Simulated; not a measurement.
# SnS2: band gap under strain

Aim: follow the gap of SnS2 in the database structure through these states: +5.8 % strain along y alone. The table at the end shows which levels were run.

The runs shown are made with an electronic-structure code. PAW datasets, plane waves. No spin polarisation and no zero-point or thermal motion.

### 1 Starting point

The unstrained cell was relaxed with r2SCAN+rVV10; in each strained cell the atoms were relaxed again with r2SCAN+rVV10. Names of k-points are those of the unstrained zone, where strain can split equivalent points. First state: +5.8 % strain along y alone.

Space group Cmc2_1 (No. 36), orthorhombic; conventional cell a = 3.661 Å, b = 6.707 Å, c = 11.940 Å, 24.43 Å³ an atom. Near Sn stand 6 S at 2.57–2.66 Å; near S stand 3 Sn at 2.57–2.66 Å.

As a file:

```cif
data_structure
_symmetry_space_group_name_H-M 'Cmc2_1'
_symmetry_Int_Tables_number 36
_cell_length_a 3.6609
_cell_length_b 6.7073
_cell_length_c 11.9400
_cell_angle_alpha 90.000
_cell_angle_beta 90.000
_cell_angle_gamma 90.000
_cell_volume 293.18
loop_
_atom_site_label
_atom_site_type_symbol
_atom_site_symmetry_multiplicity
_atom_site_Wyckoff_symbol
_atom_site_fract_x
_atom_site_fract_y
_atom_site_fract_z
_atom_site_occupancy
Sn1 Sn 4 a 0.00000 0.33815 0.62503 1
S1 S 4 a 0.50000 0.17289 0.74480 1
S2 S 4 a 0.50000 0.49662 0.00518 1
```

From earlier runs on the unstrained cell: PBE 1.28 eV, r2SCAN 1.59 eV, HSE06 2.15 eV; a = 3.661 Å, c = 11.940 Å.

### 2 +5.8 % strain along y alone: PBE

input.yaml

```yaml
crystal:
  lattice:
    - [3.6608686132, 0.0, 0.0]
    - [-1.8304343066, 3.3536546406, 0.0]
    - [0.0, 0.0, 11.9399504876]
  atoms:
    - { symbol: Sn, position: [0.3381531939, 0.6763063879, 0.6250251278] }
    - { symbol: Sn, position: [0.6618468061, 0.3236936121, 0.1250251278] }
    - { symbol: S, position: [0.6728880345, 0.3457760691, 0.7447975634] }
    - { symbol: S, position: [0.3271119655, 0.6542239309, 0.2447975634] }
    - { symbol: S, position: [-0.0033833189, -0.0067666378, 0.0051793088] }
    - { symbol: S, position: [0.0033833189, 0.0067666378, 0.5051793088] }
kpoints:
  mp_grid: { grid: [12, 12, 2] }
  band_path:
    path:
      - [0.0, 0.0, 0.0]
      - [0.5, 0.0, 0.0]
      - [0.3333333333, 0.3333333333, 0.0]
      - [0.0, 0.0, 0.5]
      - [0.5, 0.0, 0.5]
      - [0.3333333333, 0.3333333333, 0.5]
    npoints: 1
hamiltonian:
  xc: pbe
scf:
  occupations: { method: fermi_dirac, width: 0.02 }
  n_extra_bands: 5
output:
  forces: true
  stress: true
  eigenvalues: true
```

Launch:

```
$ dft run input.yaml --threads 4 --pin off --max-ram 4608MiB --backend cpu --events-out ev --progress --plain --runs-dir out
```

The runs that follow: +5.8 % strain along y alone: r2SCAN; +5.8 % strain along y alone: HSE06.

Q: Predict the outcome of this session.

As calculated:

Least gap in eV (negative: overlap), with the change from the unstrained cell in brackets:

| state | volume change (%) | PBE | r2SCAN | HSE06 |
| --- | --- | --- | --- | --- |
| +5.8 % strain along y alone | +5.8 | 0.98 (-0.30) | 1.26 (-0.33) | 1.85 (-0.30) |

**Reading.** The HSE06 gap moves by -0.303 eV under +5.8 % strain along y alone. PBE and HSE06 differ by 0.86 eV on the unstrained gap, and by at most 0.00 eV on its change: PBE follows the response to strain far better than the gap itself. Spin-orbit coupling is left out of the table, though the cell holds Sn (Z = 50); in an element this heavy it can shift bands and gaps by tenths of an eV.

Wall time of the runs with 6 atoms in the input: PBE single point (2 runs), 7.6 to 14 s each; r2SCAN single point (2 runs), 12 to 26 s each; HSE06 single point (2 runs), 2.1 to 2.4 min each. They ran on 4 threads of Arm Neoverse V1. Each time covers all that its run computed. The hosts were shared with other jobs. The program was a development build.
